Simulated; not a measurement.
SiRu:

```
Ru Si
1.0
     4.70860    0.00000    0.00000
     0.00000    4.70860    0.00000
     0.00000    0.00000    4.70860
Ru Si
4 4
Direct
  0.12941 0.12941 0.12941
  0.37059 0.87059 0.62941
  0.62941 0.37059 0.87059
  0.87059 0.62941 0.37059
  0.83758 0.83758 0.83758
  0.66242 0.16242 0.33758
  0.33758 0.66242 0.16242
  0.16242 0.33758 0.66242
```

The cell comes from a database or a generator and needn't be the stable form of this composition.

Base run:

* Program: an electronic-structure code
* Functional: PBEsol
* Potentials or basis: all-electron LAPW, scalar-relativistic
* Cutoff: 266 eV (chosen from the basis error)
* Basis error allowed: 0.002 eV/atom
* k mesh: 6 × 6 × 6
* Occupations: fermi-dirac, width 0.05 eV
* Spin: no spin polarisation

Its results: band gap on the k mesh 0.27 eV, indirect (least direct gap 0.33 eV); pressure -2.4 GPa; largest force 0.045 eV/Å.

The run is repeated on the same cell with these changes: functional from PBEsol to PBE. What comes out?

Band gap on the k mesh 0.27 eV, indirect (least direct gap 0.34 eV); pressure 4.3 GPa; largest force 0.100 eV/Å.

PBE binds less tightly than PBEsol, so the same cell stands under more pressure.

A k mesh can miss the band edges.

Wall times with 8 atoms in the input: PBEsol band structure, 73 s; PBE band structure, 77 s. They ran on 4 threads of Intel Xeon at 2.5 GHz (Skylake/Cascade Lake). This isn't a like-for-like benchmark. The hosts were shared with other jobs. The program was a development build.
